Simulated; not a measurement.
## NaNbN₂: what symmetry allows forces and stress to be

```
Na Nb N
1.0
     1.53690    0.88733    5.85665
    -1.53690    0.88733    5.85665
     0.00000   -1.77466    5.85665
Na Nb N
1 1 2
Direct
  0.50000 0.50000 0.50000
  0.00000 0.00000 0.00000
  0.72714 0.72714 0.72714
  0.27286 0.27286 0.27286
```

These are results of DFT PBEsol, scalar-relativistic, plane waves, PAW, not measurements.

Cutoff 420 eV; k points 12×12×12 on the computed 4-atom cell (Γ-centred); Gaussian smearing, width 0.02 eV; no spin polarisation.

This distorted cell has space group R-3m, with 12 operations.

Problem. Without a calculation: in which directions can each atom feel a force?

Solution. A force must be left unchanged by every operation that keeps its atom in place, so it lies in the space that those operations leave fixed. Atoms that the group maps onto each other feel forces of one size.
| atom | site symmetry | operations at the site | equivalent to atom | allowed force (Cartesian) |
| --- | --- | --- | --- | --- |
| Na1 | -3m | 12 | 1 | none |
| Nb2 | -3m | 12 | 2 | none |
| N3 | 3m | 6 | 3 | along (0.00, 0.00, 1.00) |
| N4 | 3m | 6 | 3 | along (0.00, 0.00, 1.00) |

That leaves 1 independent force component of 12. A relaxation in this cell that keeps the symmetry moves the atoms in these directions alone.

Problem. And the stress tensor?

Solution. It must be invariant under the point group, which leaves 2 independent components: yz, xz, xy vanish; xx = yy.

Problem. Do the computed values obey this?

Solution. Yes. Forces (eV/Å):
```
Na1  0.000  0.000  0.000
Nb2  0.000  0.000  0.000
N3   0.000  0.000  1.156
N4   0.000  0.000 -1.156
```

Stress (GPa, compression positive, xx yy zz yz xz xy): 8.69 8.69 -0.75 0.00 0.00 0.00. The program imposes the same operations on density, forces and stress, so this confirms the analysis and is no independent test of the calculation.

Cost: the PBEsol single point behind this (4 atoms in its input) needed 7.7 s of wall time on one thread (processor not recorded). The program was a development build.
